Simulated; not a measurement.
The system is ZrPbO3.

```
CELL_PARAMETERS angstrom
4.13400 0.00000 0.00000
0.00000 2.94500 2.94850
0.00000 -2.94500 2.94850
ATOMIC_POSITIONS crystal
Pb 0.00000 0.00000 0.00000
Zr 0.50000 0.53100 0.53100
O 0.00000 0.52000 0.52000
O 0.50000 0.03800 0.51800
O 0.50000 0.51800 0.03800
```

Base run:

- Program: an electronic-structure code
- Functional: PBE0
- Potentials or basis: built-in PAW
- Cutoff: 420 eV
- Density cutoff: 1680 eV
- k mesh: 4 × 4 × 4
- Occupations: fixed
- Spin: no spin polarisation

Its results: band gap on the k mesh 4.09 eV, direct; largest force 1.024 eV/Å.

Question: The run is repeated on the same cell with these changes: functional from PBE0 to HSE06; level from pbe0 to hse06. What comes out?

Answer: Band gap on the k mesh 3.42 eV, direct; largest force 1.019 eV/Å.

Caveats: spin-orbit coupling is left out, which as a rule narrows the gap of such compounds by several tenths of an eV; the PAW data sets come from PBE, with cores solved anew for the run's functional, which leaves a small shift of forces and pressure; forces of over 1 eV/Å show positions far from the minimum, so gaps and moduli don't describe the material at rest.

Not every run made on this cell is shown here.

Wall time of the runs with 5 atoms in the input: HSE06 band structure, 25 s; PBE0 band structure, 33 s. They ran on one NVIDIA H100 GPU, with 2 threads of AMD EPYC 7R13 (Zen 3). Each time covers all that its run computed. The hosts were shared with other jobs. The program was a development build.
